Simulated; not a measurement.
## Energy ranking of HfSi structures

The calculation used an electronic-structure code, DFT PBE, scalar-relativistic, plane waves, PAW. All cells share a 420 eV cutoff and Γ-centred k meshes spaced at most about 0.3 Å⁻¹ (about 0.25 or finer for metals, 2π included). No spin polarisation.

Energies over the elements count from the elements' standard structures at the same level, with no fitted energy shifts.

Temperature and zero-point effects are left out. Larger cells and other orderings weren't all tried, so the list isn't exhaustive. Spin–orbit coupling, which can matter for Hf, is left out. Kohn–Sham gaps at this level usually fall short of measured ones.

Invented guesses and database cells were relaxed alike, and ends that match in structure were merged. ΔE counts from the first row. Coordination counts Si atoms around Hf (those within 1.25 times the shortest such distance or 1.15 times the sum of covalent radii; a slash parts the counts of unlike sites). The ends were matched against large subsets of the Crystallography Open Database and the Materials Project, so a missing match doesn't prove that a structure is unreported.

```tsv
#	reached from	type and space group	atoms	Å³/atom	coordination	ΔE (meV/atom)	gap on mesh (eV)	in databases
1	a cell as deposited in COD	FeB, Pnma (No. 62)	8	17.2	Hf 7	0	0.00	COD
2	WN type (Fm-3m)	rock salt, Fm-3m (No. 225)	2	19.2	Hf 6	251	0.00	no match
3	CuAu (L1_0) type (P4/mmm)	CuAu (L1_0), P4/mmm (No. 123)	2	17.3	Hf 8	396	0.00	no match
4	AuCd (B19) type (Pmma), changed on relaxing	tetragonally distorted caesium chloride, P4/mmm (No. 123)	2	17.7	Hf 8	428	0.00	no match
5	WC type (P-6m2)	P-6m2 (No. 187)	2	18.2	Hf 6	455	0.00	no match
6	caesium chloride type (Pm-3m)	caesium chloride, Pm-3m (No. 221)	2	17.8	Hf 8	569	0.00	no match
7	random cell	P4/mmm (No. 123)	6	20.4	Hf 4/5	658	0.00	no match
8	random cell	I4/mmm (No. 139)	4	21.5	Hf 4	982	0.00	no match
9	zinc blende type (F-43m)	zinc blende, F-43m (No. 216)	2	27.8	Hf 4	1322	0.10	no match
10	random cell	P6/mmm (No. 191)	2	20.8	Hf 2	1334	0.00	no match
```

The lowest: Space group Pnma (No. 62), orthorhombic, a = 6.897 Å, b = 3.795 Å, c = 5.248 Å. Around Hf lie 7 Si at 2.71–2.89 Å; Si has 2 Si at 2.47 Å and 7 Hf at 2.71–2.89 Å. Its energy over the elements is −0.81 eV/atom. It is a structure that the Crystallography Open Database (COD) lists.

```
Hf Si
1.0
     6.89667    0.00000    0.00000
     0.00000    3.79486    0.00000
     0.00000    0.00000    5.24808
Hf Si
4 4
Direct
  0.67572 0.25000 0.37356
  0.32428 0.75000 0.62644
  0.82428 0.75000 0.87356
  0.17572 0.25000 0.12644
  0.54312 0.25000 0.85989
  0.45688 0.75000 0.14011
  0.95688 0.75000 0.35989
  0.04312 0.25000 0.64011
```

The second: Space group Fm-3m (No. 225), cubic, a = 5.355 Å. Hf has 6 Si at 2.68 Å; around Si lie 6 Hf at 2.68 Å. Counting Si atoms around Hf, the first has Hf 7 and the second has Hf 6. The first holds Si–Si chains (shortest 2.47 Å); in the second the shortest Si–Si distance is 3.79 Å. Cells relaxed within their symmetry can be saddle points.

```cif
data_structure
_symmetry_space_group_name_H-M 'Fm-3m'
_symmetry_Int_Tables_number 225
_cell_length_a 5.3550
_cell_length_b 5.3550
_cell_length_c 5.3550
_cell_angle_alpha 90.000
_cell_angle_beta 90.000
_cell_angle_gamma 90.000
_cell_volume 153.56
loop_
_atom_site_label
_atom_site_type_symbol
_atom_site_symmetry_multiplicity
_atom_site_Wyckoff_symbol
_atom_site_fract_x
_atom_site_fract_y
_atom_site_fract_z
_atom_site_occupancy
Hf1 Hf 4 b 0.50000 0.00000 0.00000 1
Si1 Si 4 a 0.00000 0.00000 0.00000 1
```

Some types were kept out of the candidates beforehand, so the set may lack a known form.

The FeB-type structure lies clearly lowest, 251 meV/atom below rock salt, in accord with the known form of HfSi. Its advantage probably comes from combining Si–Si chains with dense Hf–Si contacts. In a formal Zintl picture, two Si–Si bonds per silicon call for Si²⁻, which leaves hafnium with d electrons beyond those needed for the chains and fits the missing gap. The Si–Si contacts of 2.47 Å are longer than in elemental silicon, so the chain bonds are probably weakened by occupied antibonding states and by Hf–Si bonding.

Packing alone doesn't set the order: rock salt lies below the denser CuAu and caesium chloride types, despite its lower Hf coordination. Still, the four most open structures are also the four highest, which suggests that too few Hf–Si contacts are costly. The small gap of zinc blende belongs to one of these unfavourable frameworks and doesn't make HfSi a semiconductor. The negative energy over the elements favours compound formation, but doesn't establish stability against decomposition into other hafnium silicides.
